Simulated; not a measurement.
# YNi2B2C (I4/mmm): notebook

One crystal, YNi2B2C, is run at these levels: PBE; tasks: single point.

Program: an electronic-structure code. These are calculated values, not measurements. Logs are shortened: lines on timing, memory, paths and dates and some standing lists are left out, and cuts for length are marked.

### 1 The structure

Symmetry: I4/mmm, No. 139, tetragonal system. Conventional cell: a = 3.549 Å, b = 3.549 Å, c = 10.373 Å, α = 90.00°, β = 90.00°, γ = 90.00°. Around Y (site symmetry 4/mmm) lie 4 C at 2.51 Å. Ni (site symmetry -4m2) is surrounded by 4 B at 2.09 Å. C (site symmetry 4/mmm) has 2 B at 1.49 Å as nearest neighbours. B (site symmetry 4mm) has 1 C at 1.49 Å as nearest neighbours.

The cell is a database's computed one.

### 2 Single point, PBE, collinear spin, ferromagnetic start

input.yaml reads:

```yaml
crystal:
  lattice:
    - [-1.774395, 1.774395, 5.186256]
    - [1.774395, -1.774395, 5.186256]
    - [1.774395, 1.774395, -5.186256]
  atoms:
    - { symbol: "Y", position: [0.5, 0.5, 0.0] }
    - { symbol: Ni, position: [0.25, 0.75, 0.5], spin: 0.75 }
    - { symbol: Ni, position: [0.75, 0.25, 0.5], spin: 0.75 }
    - { symbol: C, position: [0.0, 0.0, 0.0] }
    - { symbol: B, position: [0.856098, 0.856098, 0.0] }
    - { symbol: B, position: [0.143902, 0.143902, 0.0] }
hamiltonian:
  xc: pbe
  pseudopotentials: { kind: paw }
magnetization:
  spin_polarized: true
  initial_magnetization: 1.5
  spin_locking: { lock_magnetization: hard }
kpoints:
  mp_grid: { grid: [9, 9, 9] }
scf:
  occupations: { method: fermi_dirac, width: 0.05 }
  lower_state_search: "off"
output:
  forces: true
  stress: true
  eigenvalues: true
  write_density: true
  write_potential: true
  elf: true
  volumetric_format: npy
```

Potentials or basis: built-in PAW.

On the command line:

```sh
$ dft run input.yaml --threads 2 --pin off --max-ram 5632MiB --backend cpu --events-out ev --progress --plain --runs-dir out
```

The log of the run:

```text
Warning: output.stress: scf.convergence.dr2_threshold = 1e-7 eV (the SCF's general default) is looser than the 6e-10 eV advised for a printed stress (1e-10 eV for each atom of the cell: 6). What an SCF threshold leaves in a stress goes as its square root, and in the free energy as the threshold itself, and one threshold admits the most on a small cell: of the crystals measured, under no hybrid functional and no lock of the moments, on runs that ended without the residual-converged pass, on stresses that held no estimate of that error, the worst erred by over 100 MPa in a component at 1e-7 eV an atom and by under 5 at 1e-10. Set scf.convergence.dr2_threshold to 6e-10 eV or tighter. The threshold is an SCF's pass mark: one that does not reach it within its budget of iterations ends unconverged, or closes short of it on a stop that the run arms, and scf.convergence.dr2_threshold's page says what that costs each kind of run
Warning: RAYON_NUM_THREADS=2 ignored (pool sized by the plan → 2); use --threads N
Engine: dft, x86_64-unknown-linux-gnu
Pseudopotentials: kind: paw
Pseudopotential: Y, paw, valence charge 11, recommended cutoff 420 eV (normal), Y.paw
Pseudopotential: Ni, paw, valence charge 18, recommended cutoff 420 eV (normal), Ni.paw
Pseudopotential: C, paw, valence charge 4, recommended cutoff 420 eV (normal), C.paw
Pseudopotential: B, paw, valence charge 3, recommended cutoff 420 eV (normal), B.paw
Functional definition: PBE
  parameter kappa = 0.804
  parameter beta = 0.06672455060314922
  exchange = pbe_x(kappa = kappa, mu = beta*pi^2/3)
  correlation = pbe_c(beta = beta)
Crystal: 6 atoms, lattice volume = 65.315 Å³
Basis set: ecut = 420 eV, 1289 PW (Γ), exchange–correlation on 80×80×80 points (8 copies of the dense FFT grid, shifted against one another)
Bands: 36, of which v1, the nominal top of the filled ones, is band 29 counted from 1 (28 counted from 0)
Symmetry: 16 space group operations
Space group: I4/mmm (ITA 139), of the structure as read, at distance tolerance 4.0e-5 Å
Magnetic group: BNS 139.531 (UNI 1191), of the structure as read, at distance tolerance 4.0e-5 Å
k-points: 75 of 729
Non-local potential: Y, projectors of the file, l = 0: 3, l = 1: 2, l = 2: 2, l = 3: 1
Non-local potential: Ni, projectors of the file, l = 0: 3, l = 1: 2, l = 2: 3, l = 3: 1
Non-local potential: C, projectors of the file, l = 0: 2, l = 1: 2, l = 2: 1
Non-local potential: B, projectors of the file, l = 0: 2, l = 1: 2, l = 2: 1
PAW form: soft (Blöchl's): semilocal exchange-correlation on the pseudo side does not see the compensation charge
PAW one-centre angular grid: Y, 590 points (default); XC on 64 Gauss nodes
PAW one-centre angular grid: Ni, 590 points (default); XC on 64 Gauss nodes
PAW one-centre angular grid: C, 110 points (default); XC on 64 Gauss nodes
PAW one-centre angular grid: B, 110 points (default); XC on 64 Gauss nodes
Initial density: superposition of atomic densities (chi_scale 0.1, normalization cell, long waves kept (reshape's long-wave potential 0.01 eV rms))
Starting moments: Σ|m| = 1.5 μB on 2 of 6 sites
Initial wavefunctions: pseudopotential atomic-orbital guess
Functional: x = pbe(κ = 0.804, μ = 0.2195149727645171), c = pbe(β = 0.06672455060314922)
SCF iter   1: F=—  HF=-16095.490493 eV  |F-HF|=—  |Δ(HF+E_count)|=         —  Δρ=6.91e-2 (↑6.91e-2 ↓6.47e-2)  dr2=1.23e1  dr2_m=2.39e-2  M=1.500 μB ∫|m|=1.503 μB  β_m=0.30  ethr=3.10e-3  ⟨swp⟩=6.0  Hψ=19629  notcnv=0
preconditioner: auto → Kerker (q_TF=auto, 2.667 Å⁻¹)  [metal: Δε(μ)=0.034 eV  Ē_g=10.331 eV  σ=0.050 eV  W_gap=0.17  n_scr=24 (ndim 8)  ℏωp=28.7 eV  f_vac=0.000  D(μ)=2.85/eV (n_scr^D=32)]
spin=Collinear: Kerker preconditioning applied to the charge; magnetization (m = ρ↑ − ρ↓) channel mixes plain (no charge-response kernel on spin).
SCF iter   2: F=—  HF=-16094.424334 eV  |F-HF|=—  |Δ(HF+E_count)|=    1.07e0  Δρ=6.05e-2 (↑3.30e-2 ↓6.05e-2)  dr2=4.20e0  dr2_m=1.86e-1  M=1.500 μB ∫|m|=1.500 μB  β_m=0.27  ethr=3.10e-3  ⟨swp⟩=2.8  Hψ=11567  notcnv=0  defer=190
SCF iter   3: F=—  HF=-16093.989040 eV  |F-HF|=—  |Δ(HF+E_count)|=   4.35e-1  Δρ=2.21e-2 (↑2.17e-2 ↓2.21e-2)  dr2=1.35e0  dr2_m=6.48e-2  M=1.500 μB ∫|m|=1.500 μB  β_m=0.31  ethr=3.10e-3  ⟨swp⟩=2.0  Hψ=8885  notcnv=0  defer=191
SCF iter   4: F=—  HF=-16093.732386 eV  |F-HF|=—  |Δ(HF+E_count)|=   2.57e-1  Δρ=1.62e-2 (↑8.99e-3 ↓1.62e-2)  dr2=3.58e-1  dr2_m=3.33e-2  M=1.500 μB ∫|m|=1.500 μB  β_m=0.51  ethr=2.37e-3  ⟨swp⟩=2.0  Hψ=8400  notcnv=0  defer=199
SCF iter   5: F=—  HF=-16093.664749 eV  |F-HF|=—  |Δ(HF+E_count)|=   6.76e-2  Δρ=4.04e-3 (↑1.50e-3 ↓4.04e-3)  dr2=1.87e-2  dr2_m=2.27e-3  M=1.500 μB ∫|m|=1.500 μB  β_m=0.65  ethr=6.28e-4  ⟨swp⟩=2.4  Hψ=9734  notcnv=0  defer=194
SCF iter   6: F=—  HF=-16093.665035 eV  |F-HF|=—  |Δ(HF+E_count)|=   2.86e-4  Δρ=2.46e-3 (↑2.46e-3 ↓2.30e-3)  dr2=9.38e-3  dr2_m=1.60e-5  M=1.500 μB ∫|m|=1.500 μB  β_m=0.82  ethr=3.27e-5  ⟨swp⟩=2.0  Hψ=7407  notcnv=0  defer=193
SCF iter   7: F=—  HF=-16093.664833 eV  |F-HF|=—  |Δ(HF+E_count)|=   2.03e-4  Δρ=1.06e-3 (↑9.74e-4 ↓1.06e-3)  dr2=1.80e-3  dr2_m=8.01e-6  M=1.500 μB ∫|m|=1.500 μB  β_m=0.73  ethr=1.65e-5  ⟨swp⟩=1.0  Hψ=5216  notcnv=0  defer=193
SCF iter   8: F=—  HF=-16093.664655 eV  |F-HF|=—  |Δ(HF+E_count)|=   1.78e-4  Δρ=2.31e-4 (↑1.08e-4 ↓2.31e-4)  dr2=3.39e-5  dr2_m=4.79e-6  M=1.500 μB ∫|m|=1.500 μB  β_m=0.87  ethr=3.16e-6  ⟨swp⟩=2.4  Hψ=7114  notcnv=0  defer=193
SCF iter   9: F=—  HF=-16093.664658 eV  |F-HF|=—  |Δ(HF+E_count)|=   3.06e-6  Δρ=3.89e-5 (↑2.29e-5 ↓3.89e-5)  dr2=1.57e-6  dr2_m=1.66e-7  M=1.500 μB ∫|m|=1.500 μB  β_m=0.90  ethr=5.94e-8  ⟨swp⟩=2.3  Hψ=8092  notcnv=0  defer=192
SCF iter  10: F=—  HF=-16093.664658 eV  |F-HF|=—  |Δ(HF+E_count)|=   2.77e-7  Δρ=1.17e-5 (↑9.62e-6 ↓1.17e-5)  dr2=2.14e-7  dr2_m=8.92e-9  M=1.500 μB ∫|m|=1.500 μB  β_m=0.94  ethr=2.76e-9  ⟨swp⟩=2.0  Hψ=8397  notcnv=0  defer=192
SCF iter  11: F=-16093.664658 eV  HF=-16093.664658 eV  |F-HF|=5.02e-10  |Δ(HF+E_count)|=   1.21e-8  Δρ=1.38e-6 (↑1.31e-6 ↓1.38e-6)  dr2=1.96e-9  dr2_m=3.52e-10  M=1.500 μB ∫|m|=1.500 μB  ethr=1.75e-10  ⟨swp⟩=13.3  Hψ=34257  notcnv=0
SCF 1 converged in 11 iterations: F = -16093.664658 eV  dr2 = 1.96e-9
SCF converged after 11 iterations
Stability checked in part: among states of this total moment the steps that led to this state did not find it unstable. No probe was made; neither looks for a lower state of another moment (fixed_total_moment; see scf.lower_state_search)
Magnetization: 1.5000 μB (29.2500 up, 27.7500 down)
Absolute magnetization: 1.5000 μB (∫|ρ↑−ρ↓|, with the PAW one-centre terms)
Spin contamination: 0.0034 ħ² per cell (⟨S²⟩ above its minimum at these occupations)
Per-site moments (μB) at R_I (Å): [(0.08728543172498751, 1.0351165580278907), (0.4137101859686449, 0.8612841933605164), (0.4137101859686451, 0.8612841933605164), (0.042628742793517596, 0.6157079040023998), (0.029217789606936162, 0.6157079040023998), (0.02921778960693628, 0.6157079040024)]
Free energy (F): -16093.664658 eV
Harris-Foulkes:  -16093.664658 eV  (|F-HF|=5.02e-10)
Internal energy: -16093.646024 eV  (E = F + TS)
E sigma→0 (E₀):  -16093.655341 eV
Entropy (-TS):   -0.018634 eV (-3.106 meV/atom)
Fermi energy:    14.114989 (↑ 14.657263, ↓ 13.572715) eV
--- Per-component energies (eV) ---
  E_band       = -719.335090
  E_kinetic    = 1061.437226
  E_local      = -10001.560678  (includes V_loc(G=0)·N_el)
  E_nonlocal   = 1366.543939
  E_hartree    = 4261.756572
  E_xc         = -458.954983
  E_vxc        = -558.603337  (∫ρ·V_xc dr)
  E_paw        = -6338.274364  (= ΣΔE_a)
  E_vpaw       = -1110.666292  (= ΣTr[D̂ρ^β])
  E_aug_tail   = 0.000978  (compensation charges beyond the density's cutoff)
  E_ewald      = -5984.594715
  E_smearing   = -0.018634  (= −TS)
  E_closure    = -0.000000  (closes the sum)
  Σ components = -16093.664658   (vs F -16093.664658, Δ=0.00e0)
--- Forces (eV/Å), atoms counted from 1 ---
  atom   1  Y      0.00000000     0.00000000    -0.00000000
  atom   2  Ni     0.00000000     0.00000000     0.00000000
  atom   3  Ni     0.00000000    -0.00000000     0.00000000
  atom   4  C      0.00000000     0.00000000     0.00000000
  atom   5  B      0.00000000     0.00000000     0.33079057
  atom   6  B      0.00000000     0.00000000    -0.33079057
  max |Σ_I F_I| component: 1.11e-16 eV/Å
--- Stress (GPa, compression-positive) ---
        1.350309       0.000000       0.000000
        0.000000       1.350309       0.000000
        0.000000      -0.000000       1.833963
  P = ⅓ Tr σ = 1.5115 GPa (15.115 kbar)
--- Band table (eV; the first three rows and the last of 150) ---
  k-point 0 ↑: bands = ["-89.5901", "-89.5698", "-50.0745", "-50.0745", "-49.9781", "-49.9781", "-49.8605", "-49.8397", "-27.9177", "-8.0323", "-7.8723", "-7.8723", "0.6422", "5.4720", "5.5656", "8.9907", "9.9474", "9.9474", "10.4681", "11.5002", "11.8458", "11.8458", "12.3144", "12.9170", "13.0281", "13.0281", "13.4085", "13.4085", "13.4132", "13.7960", "14.5913", "18.0638", "18.1537", "19.4743", "19.9251", "19.9251"]
  k-point 1 ↑: bands = ["-89.5889", "-89.5710", "-50.0758", "-50.0622", "-49.9908", "-49.9771", "-49.8593", "-49.8409", "-27.9107", "-8.0188", "-7.9400", "-7.9148", "0.8888", "5.5380", "5.7132", "9.1079", "9.5319", "9.9377", "10.5979", "11.3945", "11.5246", "11.7885", "12.2799", "12.4001", "12.5025", "12.7413", "12.8267", "13.2071", "13.8806", "14.7519", "14.9551", "18.1508", "18.7203", "18.8862", "19.8649", "20.4049"]
  k-point 2 ↑: bands = ["-89.5859", "-89.5740", "-50.0793", "-50.0311", "-50.0229", "-49.9744", "-49.8562", "-49.8439", "-27.8930", "-8.0780", "-8.0214", "-7.9859", "1.3535", "5.5349", "6.3220", "8.9236", "9.4430", "9.9366", "10.2941", "10.8110", "11.2798", "11.5184", "12.0319", "12.1864", "12.3106", "12.5016", "12.5610", "12.8276", "14.0148", "14.5600", "16.9017", "18.1332", "18.4845", "18.9218", "19.4297", "19.7276"]
  k-point 74 ↓: bands = ["-89.0840", "-89.0647", "-49.5522", "-49.5520", "-49.4601", "-49.4600", "-49.4241", "-49.4042", "-27.8360", "-7.9049", "-7.8499", "-7.7785", "1.1413", "4.1889", "8.2779", "8.6370", "10.5672", "10.5680", "10.5830", "10.8907", "11.0686", "12.0269", "12.4113", "12.6177", "13.0904", "13.2203", "13.4509", "13.8753", "15.1451", "15.8207", "16.7050", "16.7417", "17.1045", "18.9094", "19.0959", "19.7670"]
```

It took 20 s on 2 threads of Intel Xeon Platinum 8259CL at 2.50GHz (Skylake/Cascade Lake), shared host; peak memory 0.63 GiB.

What came out:

- Free energy: -16093.6647 eV
- Pressure: 1.5 GPa
- Largest force: 0.331 eV/Å
- Net moment: 1.50 μB per cell
- Absolute moment: 1.50 μB per cell
- Site moments: Y +0.09; Ni +0.41; C +0.04; B +0.03 μB

Forces in eV/Å, atoms in the order of the input:
```
Y    0.000  0.000  0.000
Ni   0.000  0.000  0.000
Ni   0.000  0.000  0.000
C    0.000  0.000  0.000
B    0.000  0.000  0.331
B    0.000  0.000 -0.331
```

Caveat: the total moment is fixed, so each spin has its own Fermi level; the thresholds are loose for stress.

### 3 Single point, PBE, collinear spin, ferromagnetic start

input.yaml, as its differences from that of step 2:

```diff
@@ -7,4 +7,4 @@
     - { symbol: "Y", position: [0.5, 0.5, 0.0] }
-    - { symbol: Ni, position: [0.25, 0.75, 0.5], spin: 0.75 }
-    - { symbol: Ni, position: [0.75, 0.25, 0.5], spin: 0.75 }
+    - { symbol: Ni, position: [0.25, 0.75, 0.5], spin: 1.0 }
+    - { symbol: Ni, position: [0.75, 0.25, 0.5], spin: 1.0 }
     - { symbol: C, position: [0.0, 0.0, 0.0] }
@@ -17,3 +17,3 @@
   spin_polarized: true
-  initial_magnetization: 1.5
+  initial_magnetization: 2.0
   spin_locking: { lock_magnetization: hard }
@@ -28,5 +28 @@
   eigenvalues: true
-  write_density: true
-  write_potential: true
-  elf: true
-  volumetric_format: npy
```

Potentials or basis: built-in PAW.

On the command line:

```sh
$ dft run input.yaml --threads 2 --pin off --max-ram 5632MiB --backend cpu --events-out ev --progress --plain --runs-dir out
```

The log of the run:

```text
Warning: output.stress: scf.convergence.dr2_threshold = 1e-7 eV (the SCF's general default) is looser than the 6e-10 eV advised for a printed stress (1e-10 eV for each atom of the cell: 6). What an SCF threshold leaves in a stress goes as its square root, and in the free energy as the threshold itself, and one threshold admits the most on a small cell: of the crystals measured, under no hybrid functional and no lock of the moments, on runs that ended without the residual-converged pass, on stresses that held no estimate of that error, the worst erred by over 100 MPa in a component at 1e-7 eV an atom and by under 5 at 1e-10. Set scf.convergence.dr2_threshold to 6e-10 eV or tighter. The threshold is an SCF's pass mark: one that does not reach it within its budget of iterations ends unconverged, or closes short of it on a stop that the run arms, and scf.convergence.dr2_threshold's page says what that costs each kind of run
Warning: RAYON_NUM_THREADS=2 ignored (pool sized by the plan → 2); use --threads N
basis.fft_grid_basis auto: the FFT boxes are laid along the combinations [[1, 0, 1], [0, 1, 1], [0, 0, 1]] of the cell's own vectors, 3.549, 3.549 and 5.761 Å long. The dense box has 24×24×40 points. Along the cell's own vectors, as sized, it would have 40×40×40, 2.78 times as many. Of the 16 symmetry operations that the crystal satisfies within crystal.symmetry.tolerance (time reversal apart; of a slab, those that keep its plane) the dense box along the cell's own vectors carries 16, and the one as laid loses 12 of those. basis.fft_grid_basis: typed keeps the cell's own vectors: state it where this run's energies or levels are differenced outside the engine with another run's, or held beside a run that keeps those vectors.
[... 11 set-up lines as earlier in the session ...]
Crystal: 6 atoms, lattice volume = 65.315 Å³
Basis set: ecut = 420 eV, 1289 PW (Γ), FFT grids on a1+a3, a2+a3, a3, exchange–correlation on 48×48×80 points (8 copies of the dense FFT grid, shifted against one another)
Bands: 36, of which v1, the nominal top of the filled ones, is band 29 counted from 1 (28 counted from 0)
[... 2 set-up lines as earlier in the session ...]
Magnetic group: BNS 139.531 (UNI 1191), of the structure as read, at distance tolerance 4.0e-5 Å
k-points: 75 of 729
[... 10 set-up lines as earlier in the session ...]
Starting moments: Σ|m| = 2 μB on 2 of 6 sites
[... 2 set-up lines as earlier in the session ...]
SCF iter   1: F=—  HF=-16095.246712 eV  |F-HF|=—  |Δ(HF+E_count)|=         —  Δρ=7.31e-2 (↑7.31e-2 ↓6.90e-2)  dr2=1.37e1  dr2_m=3.57e-2  M=2.000 μB ∫|m|=2.003 μB  β_m=0.30  ethr=3.10e-3  ⟨swp⟩=6.0  Hψ=19563  notcnv=0  defer=3
[... 11 lines left out ...]
iter 11 met the thresholds in force, and the SCF goes on: an eigenvalue changes by 0.66 meV, over its tolerance of 0.50 meV (output.eigenvalues, Limitations)
SCF iter  11: F=-16093.350326 eV  HF=-16093.350326 eV  |F-HF|=1.74e-8  |Δ(HF+E_count)|=   7.29e-9  Δρ=3.47e-6 (↑2.54e-6 ↓3.47e-6)  dr2=2.05e-8  dr2_m=4.80e-10  M=2.000 μB ∫|m|=2.000 μB  β_m=0.90  ethr=1.75e-10  ⟨swp⟩=10.1  Hψ=21760  notcnv=0
SCF iter  12: F=-16093.350326 eV  HF=-16093.350326 eV  |F-HF|=3.37e-10  |Δ(HF+E_count)|=  2.95e-10  Δρ=5.71e-7 (↑4.19e-7 ↓5.71e-7)  dr2=3.70e-10  dr2_m=3.17e-11  M=2.000 μB ∫|m|=2.000 μB  ethr=3.59e-11  ⟨swp⟩=2.0  Hψ=15177  notcnv=0
SCF 1 converged in 12 iterations: F = -16093.350326 eV  dr2 = 3.70e-10
SCF converged after 12 iterations
Stability checked in part: among states of this total moment the steps that led to this state did not find it unstable. No probe was made; neither looks for a lower state of another moment (fixed_total_moment; see scf.lower_state_search)
an eigenvalue changed by more than its tolerance at an iteration that met the thresholds in force, so the SCF went on 1 time: the last check found none over its tolerance
Magnetization: 2.0000 μB (29.5000 up, 27.5000 down)
Absolute magnetization: 2.0000 μB (∫|ρ↑−ρ↓|, with the PAW one-centre terms)
Spin contamination: 0.0040 ħ² per cell (⟨S²⟩ above its minimum at these occupations)
Per-site moments (μB) at R_I (Å): [(0.11219473017463814, 1.0351165580278907), (0.537420147473513, 0.8612841933605164), (0.5374201474735131, 0.8612841933605164), (0.067063929545287, 0.6157079040023998), (0.03968630727243626, 0.6157079040023998), (0.03968630727243618, 0.6157079040024)]
Free energy (F): -16093.350326 eV
Harris-Foulkes:  -16093.350326 eV  (|F-HF|=3.37e-10)
Internal energy: -16093.330575 eV  (E = F + TS)
E sigma→0 (E₀):  -16093.340450 eV
Entropy (-TS):   -0.019751 eV (-3.292 meV/atom)
Fermi energy:    14.078839 (↑ 14.793895, ↓ 13.363782) eV
--- Per-component energies (eV) ---
  E_band       = -720.794395
  E_kinetic    = 1061.264028
  E_local      = -9999.115623  (includes V_loc(G=0)·N_el)
  E_nonlocal   = 1366.398298
  E_hartree    = 4259.524149
  E_xc         = -458.963054
  E_vxc        = -558.614990  (∫ρ·V_xc dr)
  E_paw        = -6337.844637  (= ΣΔE_a)
  E_vpaw       = -1109.773127  (= ΣTr[D̂ρ^β])
  E_aug_tail   = 0.000979  (compensation charges beyond the density's cutoff)
  E_ewald      = -5984.594715
  E_smearing   = -0.019751  (= −TS)
  E_closure    = 0.000000  (closes the sum)
  Σ components = -16093.350326   (vs F -16093.350326, Δ=0.00e0)
--- Forces (eV/Å), atoms counted from 1 ---
  atom   1  Y      0.00000000     0.00000000     0.00000000
  atom   2  Ni     0.00000000     0.00000000     0.00000000
  atom   3  Ni     0.00000000    -0.00000000     0.00000000
  atom   4  C      0.00000000     0.00000000     0.00000000
  atom   5  B      0.00000000     0.00000000     0.63127959
  atom   6  B      0.00000000     0.00000000    -0.63127959
  max |Σ_I F_I| component: 1.11e-16 eV/Å
--- Stress (GPa, compression-positive) ---
        2.193351       0.000000       0.000000
        0.000000       2.193351       0.000000
        0.000000      -0.000000       2.938329
  P = ⅓ Tr σ = 2.4417 GPa (24.417 kbar)
--- Band table (eV; the first three rows and the last of 150) ---
  k-point 0 ↑: bands = ["-89.7279", "-89.7077", "-50.2198", "-50.2198", "-50.1237", "-50.1237", "-49.9745", "-49.9538", "-27.8944", "-8.0157", "-7.8535", "-7.8535", "0.6106", "5.4202", "5.5445", "8.9099", "9.8785", "9.8785", "10.3343", "11.3975", "11.7674", "11.7674", "12.2038", "12.7833", "12.9605", "12.9605", "13.2599", "13.3474", "13.3474", "13.7776", "14.5383", "18.0568", "18.1583", "19.4438", "19.9157", "19.9157"]
  k-point 1 ↑: bands = ["-89.7267", "-89.7089", "-50.2211", "-50.2075", "-50.1364", "-50.1227", "-49.9733", "-49.9550", "-27.8874", "-8.0021", "-7.9218", "-7.8963", "0.8578", "5.5168", "5.6617", "9.0284", "9.4696", "9.8747", "10.4665", "11.3292", "11.4215", "11.7022", "12.1696", "12.3299", "12.4303", "12.6211", "12.7007", "13.1557", "13.7717", "14.6925", "14.9291", "18.1393", "18.7094", "18.8576", "19.8542", "20.3828"]
  k-point 2 ↑: bands = ["-89.7237", "-89.7118", "-50.2246", "-50.1765", "-50.1684", "-50.1200", "-49.9702", "-49.9580", "-27.8696", "-8.0608", "-8.0034", "-7.9690", "1.3236", "5.5135", "6.2717", "8.8710", "9.3683", "9.8855", "10.2341", "10.6822", "11.1883", "11.4238", "11.9151", "12.0973", "12.2220", "12.3887", "12.4391", "12.7793", "13.8995", "14.4960", "16.8789", "18.0968", "18.4625", "18.9107", "19.3793", "19.7134"]
  k-point 74 ↓: bands = ["-89.0731", "-89.0538", "-49.5455", "-49.5453", "-49.4533", "-49.4531", "-49.4077", "-49.3878", "-27.7903", "-7.8542", "-7.8053", "-7.7339", "1.1805", "4.2170", "8.3012", "8.6417", "10.5883", "10.6025", "10.6037", "10.9217", "11.0764", "12.0579", "12.4415", "12.6449", "13.1041", "13.2181", "13.4724", "13.8881", "15.1894", "15.8421", "16.7285", "16.7824", "17.1454", "18.9458", "19.1363", "19.8047"]
```

Wall time 19 s (2 threads of Intel Xeon Platinum 8259CL at 2.50GHz (Skylake/Cascade Lake), shared host); peak memory 0.58 GiB.

Results:

| Item | Value |
| --- | --- |
| Free energy | -16093.3503 eV |
| Pressure | 2.4 GPa |
| Largest force | 0.631 eV/Å |
| Net moment | 2.00 μB per cell |
| Absolute moment | 2.00 μB per cell |
| Site moments | Y +0.11; Ni +0.54; C +0.07; B +0.04 μB |

Forces on the atoms (eV/Å):
```
Y    0.000  0.000  0.000
Ni   0.000  0.000  0.000
Ni   0.000  0.000  0.000
C    0.000  0.000  0.000
B    0.000  0.000  0.631
B    0.000  0.000 -0.631
```

Stress tensor (GPa, compression positive):
```
2.19 0.00 0.00
0.00 2.19 0.00
0.00 0.00 2.94
```

Caveat: the total moment is fixed, so each spin has its own Fermi level; the thresholds are loose for stress.
